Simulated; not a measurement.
The system is TiS2.

```
Ti S
1.0
     3.41200    0.00000    0.00000
    -1.70600    2.95488    0.00000
     0.00000    0.00000    5.69500
Ti S
1 2
Direct
  0.00000 0.00000 0.00000
  0.66667 0.33333 0.75000
  0.33333 0.66667 0.25000
```

* Program: an electronic-structure code
* Task: relaxation of cell and atoms
* Functional: PBEsol
* Potentials or basis: all-electron LAPW, scalar-relativistic
* Basis error allowed: 0.002 eV/atom
* k mesh: 9 × 9 × 5
* Occupations: fermi-dirac, width 0.05 eV
* Spin: no spin polarisation

At the start: volume 19.14 Å³/atom.

Q: How do energy, volume and symmetry change on relaxing?

A: Over 5 steps the energy falls by 9.5 meV/atom and the volume is 18.27 Å³/atom (-4.5 %); space group P-3m1 (No. 164, to 0.05 Å).

The path:
```tsv
step	energy change (eV)	largest force (eV/Å)	volume (Å³)
1	0.0000	0.2728	57.42
2	-0.0255	0.1419	54.27
3	-0.0283	0.0264	54.95
4	-0.0284	0.0005	54.82
5	-0.0284	0.0007	54.82
```

Final structure:
```cif
data_structure
_symmetry_space_group_name_H-M 'P 1'
_symmetry_Int_Tables_number 1
_cell_length_a 3.3457
_cell_length_b 3.3457
_cell_length_c 5.6545
_cell_angle_alpha 90.000
_cell_angle_beta 90.000
_cell_angle_gamma 120.000
_cell_volume 54.82
loop_
_atom_site_label
_atom_site_type_symbol
_atom_site_fract_x
_atom_site_fract_y
_atom_site_fract_z
_atom_site_occupancy
Ti1 Ti 0.00000 0.00000 0.00000 1
S1 S 0.66667 0.33333 0.74737 1
S2 S 0.33333 0.66667 0.25263 1
```

Timing: the PBEsol cell relaxation behind this (3 atoms in its input) took 27 s on 2 threads of Arm Neoverse V1, with a peak memory of 0.36 GiB. Command: `dft run input.yaml --threads 2 --pin off --max-ram 8192MiB --backend cpu --events-out ev --progress --plain --runs-dir out`. The host was shared, and the program was a development build.
